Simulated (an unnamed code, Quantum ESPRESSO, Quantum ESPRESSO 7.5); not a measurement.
# Nb: work function by face

Aim: the work function of the low-index faces of Nb, their order, and how far the functional matters.

Main program and level: Quantum ESPRESSO 7.5; plane-wave DFT, PBE, GBRV ultrasoft pseudopotentials (geometry and cross-check by the unnamed code with PAW datasets; geometry under PBE).

The experiments to compare with:

For Nb (clean single-crystal faces), “Anisotropic work function of elemental crystals” (2019, arxiv:1902.07811) quotes earlier work: work function of (110) (clean (110) face) 4.63 eV; work function of (100) (clean (100) face) 3.97 eV; work function of (111) (clean (111) face) 4.08 eV.

## (1) The structure

The cell holds 7 atoms: 7 Nb. Its edges and angles: a = 2.858 Å, b = 2.858 Å, c = 30.001 Å, α = 90.0°, β = 90.0°, γ = 70.5°. It derives from Nb. Vacuum lies along c.

## (2) Geometry from the unnamed code of (110)

A relaxation in the unnamed code fixes the structure of this slab for the runs on it.

The input, input.yaml:

```yaml
crystal:
  lattice:
    - [2.3334523779, -1.65, 0.0]
    - [2.3334523779, 1.65, 0.0]
    - [0.0, 0.0, 30.0007142675]
  atoms:
    - { symbol: Nb, position: [0.0, 0.0, 0.2666603178] }
    - { symbol: Nb, position: [0.5, 0.5, 0.3444402118] }
    - { symbol: Nb, position: [0.0, 0.0, 0.4222201059] }
    - { symbol: Nb, position: [0.5, 0.5, 0.5] }
    - { symbol: Nb, position: [0.0, 0.0, 0.5777798941] }
    - { symbol: Nb, position: [0.5, 0.5, 0.6555597882] }
    - { symbol: Nb, position: [0.0, 0.0, 0.7333396822] }
kpoints:
  mp_grid: { grid: [12, 12, 1] }
hamiltonian:
  xc: pbe
scf:
  occupations: { method: fermi_dirac, width: 0.1 }
  convergence: { dr2_threshold: 1.0e-08 }
efield:
  axis: 3
  dipole_correction: true
  ramp_position: 0.97
  ramp_width: 0.04
relax:
  f_tol: 0.01
  constraints: [{ sites: [2, 3, 4] }]
output:
  write_potential: true
  write_density: true
  volumetric_format: npy
```

Launch:

```console
> dft run input.yaml --threads 4 --pin off --max-ram 8192MiB --backend cpu --events-out ev --progress --plain --runs-dir out
```

Numbers of over 12 decimals in the logs are rounded to 6 here.

What it wrote:

```text
Engine: dft, aarch64-unknown-linux-gnu
Pseudopotentials: kind: paw
Pseudopotential: Nb, paw, valence charge 13, recommended cutoff 420 eV (normal), Nb.paw
Functional definition: PBE
  parameter kappa = 0.804
  parameter beta = 0.066725
  exchange = pbe_x(kappa = kappa, mu = beta*pi^2/3)
  correlation = pbe_c(beta = beta)
Crystal: 7 atoms, lattice volume = 231.017 Å³
Basis set: ecut = 420 eV, 4555 PW (Γ), exchange–correlation on 40×40×432 points (8 copies of the dense FFT grid, shifted against one another)
Bands: 55, of which v1, the nominal top of the filled ones, is band 46 counted from 1 (45 counted from 0)
Symmetry: 4 space group operations
k-points: 43 of 144
Non-local potential: Nb, projectors of the file, l = 0: 3, l = 1: 2, l = 2: 2, l = 3: 1
PAW form: soft (Blöchl's): semilocal exchange-correlation on the pseudo side does not see the compensation charge
PAW one-centre angular grid: Nb, 590 points (default); XC on 64 Gauss nodes
Initial density: superposition of atomic densities (neutral atoms: chi_scale 0, normalization atom), corrected by the library's trained network
Initial wavefunctions: pseudopotential atomic-orbital guess
Functional: x = pbe(κ = 0.804, μ = 0.219515), c = pbe(β = 0.066725)
SCF iter   1: F=—  HF=-31864.546364 eV  |F-HF|=—  |Δ(HF+E_count)|=         —  Δρ=1.78e-2  dr2=3.62e1  ethr=1.77e-3  p=0.000 e·Å  D=3.86e-5 V/Å  ΔV_dip=-0.00 eV  dr2_dipole=3.18e-5  V_vac-E_F(+/−)=5.09/5.09 eV  ⟨swp⟩=8.5  Hψ=10974  notcnv=0
efield: sawtooth ramp at fractional position 0.9700 (set: `efield.ramp_position`, or a place that a band, a saddle search or an elastic batch's reference lends), width 0.0400; the density the first Hamiltonian is built on has a dipole p = 0.000 e·Å; the dipole correction subtracts the counter field D = 3.86e-5 V/Å, which shifts the + side's vacuum level by -0.00 eV against the − side's; the planar-averaged density in the ramp window peaks in size at 1.3e-5 e/Å³
preconditioner: auto → LDOS  [metal: Δε(μ)=0.002 eV  Ē_g=3.438 eV  σ=0.100 eV  W_gap=0.00  n_scr=26 (ndim 8)  ℏωp=14.5 eV  f_vac=0.403  D(μ)=9.08/eV (n_scr^D=76)  β→1.0]
SCF iter   2: F=—  HF=-31864.142025 eV  |F-HF|=—  |Δ(HF+E_count)|=   4.04e-1  Δρ=2.91e-3  dr2=6.08e-2  ethr=1.77e-3  p=0.000 e·Å  D=1.92e-6 V/Å  ΔV_dip=-0.00 eV  dr2_dipole=1.91e-10  V_vac-E_F(+/−)=4.55/4.55 eV  ⟨swp⟩=3.2  Hψ=3075  notcnv=0  defer=1
SCF iter   3: F=—  HF=-31864.141643 eV  |F-HF|=—  |Δ(HF+E_count)|=   3.83e-4  Δρ=1.26e-3  dr2=9.71e-3  ethr=6.68e-5  p=-0.000 e·Å  D=-1.23e-6 V/Å  ΔV_dip=0.00 eV  dr2_dipole=1.22e-7  V_vac-E_F(+/−)=4.55/4.55 eV  ⟨swp⟩=2.5  Hψ=3992  notcnv=0  defer=1
SCF iter   4: F=—  HF=-31864.140889 eV  |F-HF|=—  |Δ(HF+E_count)|=   7.54e-4  Δρ=3.20e-4  dr2=7.33e-4  ethr=1.07e-5  p=0.000 e·Å  D=3.96e-6 V/Å  ΔV_dip=-0.00 eV  dr2_dipole=7.38e-7  V_vac-E_F(+/−)=4.53/4.53 eV  ⟨swp⟩=2.1  Hψ=3728  notcnv=0  defer=1
SCF iter   5: F=—  HF=-31864.140841 eV  |F-HF|=—  |Δ(HF+E_count)|=   4.80e-5  Δρ=9.46e-5  dr2=6.82e-5  ethr=8.06e-7  p=0.000 e·Å  D=1.20e-6 V/Å  ΔV_dip=-0.00 eV  dr2_dipole=6.94e-8  V_vac-E_F(+/−)=4.54/4.54 eV  ⟨swp⟩=2.9  Hψ=3986  notcnv=0  defer=1
SCF iter   6: F=—  HF=-31864.140836 eV  |F-HF|=—  |Δ(HF+E_count)|=   4.40e-6  Δρ=3.11e-5  dr2=3.42e-6  ethr=7.49e-8  p=0.000 e·Å  D=9.85e-7 V/Å  ΔV_dip=-0.00 eV  dr2_dipole=2.46e-8  V_vac-E_F(+/−)=4.54/4.54 eV  ⟨swp⟩=2.3  Hψ=3544  notcnv=0  defer=1
SCF iter   7: F=—  HF=-31864.140796 eV  |F-HF|=—  |Δ(HF+E_count)|=   4.07e-5  Δρ=1.16e-5  dr2=1.11e-6  ethr=3.76e-9  p=0.000 e·Å  D=8.78e-7 V/Å  ΔV_dip=-0.00 eV  dr2_dipole=6.09e-10  V_vac-E_F(+/−)=4.54/4.54 eV  ⟨swp⟩=2.2  Hψ=4067  notcnv=0  defer=1
SCF iter   8: F=—  HF=-31864.140796 eV  |F-HF|=—  |Δ(HF+E_count)|=   4.53e-8  Δρ=3.70e-6  dr2=1.52e-7  ethr=1.21e-9  p=0.000 e·Å  D=9.44e-7 V/Å  ΔV_dip=-0.00 eV  dr2_dipole=3.54e-11  V_vac-E_F(+/−)=4.54/4.54 eV  ⟨swp⟩=1.9  Hψ=2867  notcnv=0  defer=1
SCF iter   9: F=-31864.140796 eV  HF=-31864.140796 eV  |F-HF|=2.64e-9  |Δ(HF+E_count)|=   6.95e-9  Δρ=9.39e-7  dr2=7.75e-9  ethr=1.10e-11  p=0.000 e·Å  D=1.10e-6 V/Å  ΔV_dip=-0.00 eV  dr2_dipole=5.40e-13  V_vac-E_F(+/−)=4.54/4.54 eV  ⟨swp⟩=8.3  Hψ=17614  notcnv=0
SCF 1 converged in 9 iterations: F = -31864.140796 eV  dr2 = 7.75e-9
  greatest PAW one-centre occupation: 0.998 electrons in one spin orbital (limit 2), on the Nb atom at site 5 (counted from 0), in its partial waves of l = 0
relax step   1: F+E_penalty+E_count = -31864.14079555 eV  Δ(F+E_penalty+E_count) = +0.000e0 eV  max|allowed force component| = 3.832e-1 eV/Å  Δτ_max = 0.0000 Å  (9 SCF iters, accepted)
Initial density: handed on by an earlier stage of this run
Initial wavefunctions: those handed on with the density
iter 1 solved again at ethr=1.10e-3 eV; its pass at ethr=3.10e-3 eV (dr2=1.00e0 eV) is discarded
SCF iter   1: F=—  HF=-31864.194730 eV  |F-HF|=—  |Δ(HF+E_count)|=         —  Δρ=9.20e-3  dr2=1.16e0  ethr=1.10e-3  p=-0.000 e·Å  D=-6.39e-8 V/Å  ΔV_dip=0.00 eV  dr2_dipole=3.92e-8  V_vac-E_F(+/−)=4.55/4.55 eV  ⟨swp⟩=1.3  Hψ=7837  notcnv=0
efield: sawtooth ramp at fractional position 0.9700 (set: `efield.ramp_position`, or a place that a band, a saddle search or an elastic batch's reference lends), width 0.0400; the density the first Hamiltonian is built on has a dipole p = -0.000 e·Å; the dipole correction subtracts the counter field D = -6.39e-8 V/Å, which shifts the + side's vacuum level by +0.00 eV against the − side's; the planar-averaged density in the ramp window peaks in size at 2.9e-6 e/Å³
preconditioner: auto → LDOS  [metal: Δε(μ)=0.012 eV  Ē_g=3.430 eV  σ=0.100 eV  W_gap=0.03  n_scr=26 (ndim 8)  ℏωp=14.5 eV  f_vac=0.409  D(μ)=9.79/eV (n_scr^D=100)  β→1.0]
SCF iter   2: F=—  HF=-31864.140787 eV  |F-HF|=—  |Δ(HF+E_count)|=   5.39e-2  Δρ=4.06e-3  dr2=1.08e-1  ethr=1.10e-3  p=0.000 e·Å  D=5.93e-5 V/Å  ΔV_dip=-0.00 eV  dr2_dipole=1.04e-4  V_vac-E_F(+/−)=4.39/4.39 eV  ⟨swp⟩=2.9  Hψ=3651  notcnv=0
SCF iter   3: F=—  HF=-31864.133749 eV  |F-HF|=—  |Δ(HF+E_count)|=   7.04e-3  Δρ=2.01e-3  dr2=3.84e-2  ethr=1.18e-4  p=0.000 e·Å  D=1.72e-5 V/Å  ΔV_dip=-0.00 eV  dr2_dipole=1.04e-6  V_vac-E_F(+/−)=4.47/4.47 eV  ⟨swp⟩=3.0  Hψ=4597  notcnv=0
SCF iter   4: F=—  HF=-31864.128216 eV  |F-HF|=—  |Δ(HF+E_count)|=   5.53e-3  Δρ=5.52e-4  dr2=3.03e-3  ethr=4.22e-5  p=0.000 e·Å  D=7.78e-6 V/Å  ΔV_dip=-0.00 eV  dr2_dipole=8.77e-8  V_vac-E_F(+/−)=4.45/4.45 eV  ⟨swp⟩=2.0  Hψ=3151  notcnv=0
[...]
SCF iter   4: F=—  HF=-31864.169422 eV  |F-HF|=—  |Δ(HF+E_count)|=   1.39e-3  Δρ=2.70e-4  dr2=6.86e-4  ethr=1.04e-5  p=0.000 e·Å  D=1.07e-6 V/Å  ΔV_dip=-0.00 eV  dr2_dipole=1.05e-7  V_vac-E_F(+/−)=4.49/4.49 eV  ⟨swp⟩=2.1  Hψ=3116  notcnv=0  defer=1
SCF iter   5: F=—  HF=-31864.169347 eV  |F-HF|=—  |Δ(HF+E_count)|=   7.43e-5  Δρ=7.43e-5  dr2=4.40e-5  ethr=7.54e-7  p=0.000 e·Å  D=5.86e-7 V/Å  ΔV_dip=-0.00 eV  dr2_dipole=9.52e-9  V_vac-E_F(+/−)=4.50/4.50 eV  ⟨swp⟩=2.0  Hψ=3268  notcnv=0  defer=1
SCF iter   6: F=—  HF=-31864.169335 eV  |F-HF|=—  |Δ(HF+E_count)|=   1.26e-5  Δρ=1.59e-5  dr2=1.38e-6  ethr=4.84e-8  p=0.000 e·Å  D=9.09e-7 V/Å  ΔV_dip=-0.00 eV  dr2_dipole=2.19e-9  V_vac-E_F(+/−)=4.50/4.50 eV  ⟨swp⟩=2.1  Hψ=3305  notcnv=0  defer=1
SCF iter   7: F=—  HF=-31864.169298 eV  |F-HF|=—  |Δ(HF+E_count)|=   3.65e-5  Δρ=4.60e-6  dr2=1.34e-7  ethr=1.52e-9  p=0.000 e·Å  D=8.28e-7 V/Å  ΔV_dip=-0.00 eV  dr2_dipole=2.07e-10  V_vac-E_F(+/−)=4.50/4.50 eV  ⟨swp⟩=2.7  Hψ=4536  notcnv=0  defer=1
SCF iter   8: F=—  HF=-31864.169298 eV  |F-HF|=—  |Δ(HF+E_count)|=   4.18e-8  Δρ=1.48e-6  dr2=1.03e-8  ethr=1.48e-10  p=0.000 e·Å  D=8.52e-7 V/Å  ΔV_dip=-0.00 eV  dr2_dipole=7.14e-12  V_vac-E_F(+/−)=4.50/4.50 eV  ⟨swp⟩=2.3  Hψ=3632  notcnv=0  defer=1
SCF iter   9: F=-31864.169298 eV  HF=-31864.169298 eV  |F-HF|=1.93e-10  |Δ(HF+E_count)|=   7.71e-9  Δρ=3.42e-7  dr2=4.64e-10  ethr=1.10e-11  p=0.000 e·Å  D=8.57e-7 V/Å  ΔV_dip=-0.00 eV  dr2_dipole=1.03e-12  V_vac-E_F(+/−)=4.50/4.50 eV  ⟨swp⟩=9.4  Hψ=15359  notcnv=0
SCF 3 converged in 9 iterations: F = -31864.169298 eV  dr2 = 4.64e-10
relax step   3: F+E_penalty+E_count = -31864.16929831 eV  Δ(F+E_penalty+E_count) = -2.850e-2 eV  max|allowed force component| = 1.236e-2 eV/Å  Δτ_max = 0.0539 Å  (9 SCF iters, accepted)
SCF iter   1: F=—  HF=-31864.169404 eV  |F-HF|=—  |Δ(HF+E_count)|=         —  Δρ=1.97e-4  dr2=4.54e-4  ethr=6.29e-6  p=0.000 e·Å  D=8.80e-7 V/Å  ΔV_dip=-0.00 eV  dr2_dipole=8.13e-14  V_vac-E_F(+/−)=4.50/4.50 eV  ⟨swp⟩=1.7  Hψ=3201  notcnv=0  defer=1
efield: sawtooth ramp at fractional position 0.9700 (set: `efield.ramp_position`, or a place that a band, a saddle search or an elastic batch's reference lends), width 0.0400; the density the first Hamiltonian is built on has a dipole p = 0.000 e·Å; the dipole correction subtracts the counter field D = 8.80e-7 V/Å, which shifts the + side's vacuum level by -0.00 eV against the − side's; the planar-averaged density in the ramp window peaks in size at 9.6e-7 e/Å³
preconditioner: auto → LDOS  [metal: Δε(μ)=0.009 eV  Ē_g=3.385 eV  σ=0.100 eV  W_gap=0.02  n_scr=26 (ndim 8)  ℏωp=14.5 eV  f_vac=0.403  D(μ)=9.39/eV (n_scr^D=82)  β→1.0]
SCF iter   2: F=—  HF=-31864.169380 eV  |F-HF|=—  |Δ(HF+E_count)|=   2.43e-5  Δρ=6.17e-5  dr2=2.63e-5  ethr=4.99e-7  p=-0.000 e·Å  D=-3.72e-7 V/Å  ΔV_dip=0.00 eV  dr2_dipole=8.03e-8  V_vac-E_F(+/−)=4.50/4.50 eV  ⟨swp⟩=1.6  Hψ=2830  notcnv=0  defer=1
SCF iter   3: F=—  HF=-31864.169376 eV  |F-HF|=—  |Δ(HF+E_count)|=   3.69e-6  Δρ=3.21e-5  dr2=9.83e-6  ethr=2.89e-8  p=0.000 e·Å  D=6.96e-7 V/Å  ΔV_dip=-0.00 eV  dr2_dipole=1.75e-9  V_vac-E_F(+/−)=4.50/4.50 eV  ⟨swp⟩=3.0  Hψ=4600  notcnv=0  defer=1
SCF iter   4: F=—  HF=-31864.169331 eV  |F-HF|=—  |Δ(HF+E_count)|=   4.51e-5  Δρ=9.17e-6  dr2=7.53e-7  ethr=1.08e-8  p=0.000 e·Å  D=8.24e-7 V/Å  ΔV_dip=-0.00 eV  dr2_dipole=1.20e-10  V_vac-E_F(+/−)=4.50/4.50 eV  ⟨swp⟩=2.1  Hψ=3191  notcnv=0  defer=1
SCF iter   5: F=—  HF=-31864.169331 eV  |F-HF|=—  |Δ(HF+E_count)|=   2.64e-8  Δρ=2.30e-6  dr2=4.49e-8  ethr=8.27e-10  p=0.000 e·Å  D=8.51e-7 V/Å  ΔV_dip=-0.00 eV  dr2_dipole=2.13e-11  V_vac-E_F(+/−)=4.50/4.50 eV  ⟨swp⟩=2.1  Hψ=3400  notcnv=0  defer=1
SCF iter   6: F=-31864.169331 eV  HF=-31864.169331 eV  |F-HF|=4.69e-10  |Δ(HF+E_count)|=   1.40e-8  Δρ=6.83e-7  dr2=1.98e-9  ethr=1.10e-11  p=0.000 e·Å  D=8.75e-7 V/Å  ΔV_dip=-0.00 eV  dr2_dipole=4.44e-13  V_vac-E_F(+/−)=4.50/4.50 eV  ⟨swp⟩=10.0  Hψ=16797  notcnv=0
SCF 4 converged in 6 iterations: F = -31864.169331 eV  dr2 = 1.98e-9
relax step   4: F+E_penalty+E_count = -31864.16933081 eV  Δ(F+E_penalty+E_count) = -3.250e-5 eV  max|allowed force component| = 1.502e-3 eV/Å  Δτ_max = 0.0028 Å  (6 SCF iters, accepted)
NSCF: frozen V_eff on 43 k-points
the band table was solved once a step of the walk had ended and its energy, with any forces and stress, was formed, with the checks that follow a solve (10841 applications of the Hamiltonian). They found nothing against the state; the energy, forces and stress were not computed again (output.eigenvalues in the input reference)
WARN: The output density's exchange-correlation potential varies sharply where the density is thin. Do not read a vacuum level from v_tot or v_xc, or from such a field of the output density. On a cell that repeats whose density bears no net charge and no dipole along the vacuum's axis use v_es (v_loc + v_h of the components); under efield.dipole_correction with no amplitude use v_es + v_field, which holds any externa [...]
SCF converged after 6 iterations
Free energy (F): -31864.169331 eV
Harris-Foulkes:  -31864.169331 eV  (|F-HF|=4.69e-10)
Internal energy: -31863.857984 eV  (E = F + TS)
E sigma→0 (E₀):  -31864.013657 eV
Entropy (-TS):   -0.311347 eV (-44.478 meV/atom)
Fermi energy:    7.808303 eV
Dipole field:    D = 0.000000 V/Å  (p = 0.000000 e·Å, saw-weighted, corrected)
Work function:   Φ+ = 4.4990 eV   Φ− = 4.4990 eV
Levels:          The Fermi level and band energies are counted from a zero that moves with the ramp; work functions are not
--- Per-component energies (eV) ---
  E_band       = -1385.173467
  E_kinetic    = 2762.110184
  E_local      = -108038.321895  (includes V_loc(G=0)·N_el)
  E_nonlocal   = 841.732010
  E_hartree    = 52646.017751
  E_xc         = -1227.058822
  E_vxc        = -1488.314451  (∫ρ·V_xc dr)
  E_paw        = -21514.452639  (= ΣΔE_a)
  E_vpaw       = -754.417092  (= ΣTr[D̂ρ^β])
  E_aug_tail   = 0.000047  (compensation charges beyond the density's cutoff)
  E_efield     = 0.000000  (sawtooth field / dipole correction)
  E_vefield    = -0.000001  (∫n·V_field dr)
  E_ewald      = 42666.115381
  E_smearing   = -0.311347  (= −TS)
  E_closure    = 0.000000  (closes the sum)
  Σ components = -31864.169331   (vs F -31864.169331, Δ=0.00e0)
--- Forces (eV/Å), atoms counted from 1 ---
  atom   1  Nb    -0.00000000    -0.00000000     0.00015002
  atom   2  Nb    -0.00000000     0.00000000     0.00150193
  atom   3  Nb    -0.00000000     0.00000000    -0.04375121
  atom   4  Nb     0.00000000    -0.00000000    -0.00000033
  atom   5  Nb    -0.00000000    -0.00000000     0.04375139
  atom   6  Nb     0.00000000    -0.00000000    -0.00150172
  atom   7  Nb    -0.00000000     0.00000000    -0.00014990
  max |Σ_I F_I| component: 1.83e-7 eV/Å
--- Band table (eV; the first three rows and the last of 43) ---
  k-point 0: bands = [... 42 lower, 7.7571, 7.8774, 7.9122, 8.0431, 8.0922, 8.2793, 8.4359, 8.6291, ... 5 higher]
  k-point 1: bands = [... 42 lower, 7.6722, 7.7076, 7.8599, 7.9482, 8.1336, 8.2096, 8.3438, 8.7933, ... 5 higher]
  k-point 2: bands = [... 42 lower, 7.4265, 7.4483, 7.5903, 7.6766, 7.7994, 8.0872, 8.3848, 8.6907, ... 5 higher]
  k-point 42: bands = [... 42 lower, 7.4358, 8.4987, 8.6439, 9.5451, 9.6397, 9.9452, 10.1048, 10.2085, ... 5 higher]
--- Relaxed structure (4 steps of the walk, 3 accepted, 0 SCFs on fresh bases) ---
  F+E_penalty+E_count = -31864.16933081 eV   max|allowed force component| = 1.502e-3 eV/Å
  atoms:
    - { symbol: Nb, position: [0, 0, 0.268364] }
    - { symbol: Nb, position: [0.5, 0.5, 0.343439] }
    - { symbol: Nb, position: [0.0, 0.0, 0.422220] }
    - { symbol: Nb, position: [0.5, 0.5, 0.5] }
    - { symbol: Nb, position: [0.0, 0.0, 0.577780] }
    - { symbol: Nb, position: [0.5, 0.5, 0.656561] }
    - { symbol: Nb, position: [0, 0, 0.731636] }
```

Wall time 59 s (4 threads of Arm Neoverse V1, shared host); peak memory 0.78 GiB.

The steps of the relaxation:

```tsv
step	energy less that of the first step (eV)	largest force component (eV/Å)
1	0.0000	0.3832
2	0.0129	0.5275
3	-0.0285	0.0124
4	-0.0285	0.0015
```

Relaxation step 2 was tried and not accepted.

The atoms that moved most (Å):

```tsv
atom	dx	dy	dz	length
Nb7	0.000	0.000	-0.051	0.051
Nb1	0.000	0.000	0.051	0.051
Nb2	0.000	0.000	-0.030	0.030
Nb6	0.000	0.000	0.030	0.030
```

The relaxation lowers the energy by 4 meV an atom. Held were the atoms numbered 3, 4 and 5; the forces quoted are those on the free ones.

Read from the output:

| Item | Value |
| --- | --- |
| free energy | -31864.1693 eV |
| energy at zero smearing | -31864.0137 eV |
| smearing term TS | 0.3113 eV |
| Fermi energy | 7.808 eV |
| symmetry operations | 4 |
| work function of the upper face | 4.499 eV |
| work function of the lower face | 4.499 eV |
| dipole along the normal | 5.20e-8 e·Å |

[end of part 1 of 7]

[Logs are printed without paths, hosts, clocks, repeated set-up lines and the standing remarks that a program may print on its own settings, such as how far it seeks lower states.]

[Hosts, paths, dates, database ids (printed as entryN), source tags and the programs' standing remarks are cut or masked in the printed files.]

[Maps of the electrostatic potential energy from the unnamed code leave out the sawtooth potential of an applied field or a dipole correction, so their vacuum need not be flat; planar profiles and work functions include it.]
